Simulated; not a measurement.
Input and command of a calculation (plane waves; scalar-relativistic PAW potentials unless the input names others):

```yaml
crystal:
  lattice:
    - [3.3910314255, 0.0869513525, 0.1506370202]
    - [-1.6202136327, 2.8633190719, -0.0613826574]
    - [0.7562929879, 0.0807906817, 16.3503663442]
  atoms:
    - { symbol: W, position: [-0.0005990251, -0.00149612, -0.0024218494] }
    - { symbol: Se, position: [0.3131915205, 0.6679056498, 0.104837509] }
    - { symbol: Se, position: [0.3540741712, 0.6669238035, 0.8975843404] }
basis:
  ecutwfc: 420
  ecutrho_ratio: 0
kpoints:
  mp_grid: { grid: [12, 12, 2] }
hamiltonian:
  xc: pbesol
scf:
  occupations: { method: gaussian, width: 0.05 }
  max_iter: 80
output:
  forces: true
  eigenvalues: true
  stress: true
```

```bash
dft run input.yaml --threads 2 --pin off --max-ram 5120MiB --backend cpu --events-out ev --progress --plain --runs-dir out
```

Problem. Will this input run?

Solution. The program refuses it, because of a density cutoff too low for products of the waves, which reach up to 4 times the waves' cutoff (basis.ecutrho_ratio: not typed → 0). Without that key it is accepted.

Abridged log:
```
Error: invalid value for `basis.ecutrho_ratio`: must be in [1, 1024]; got 0
```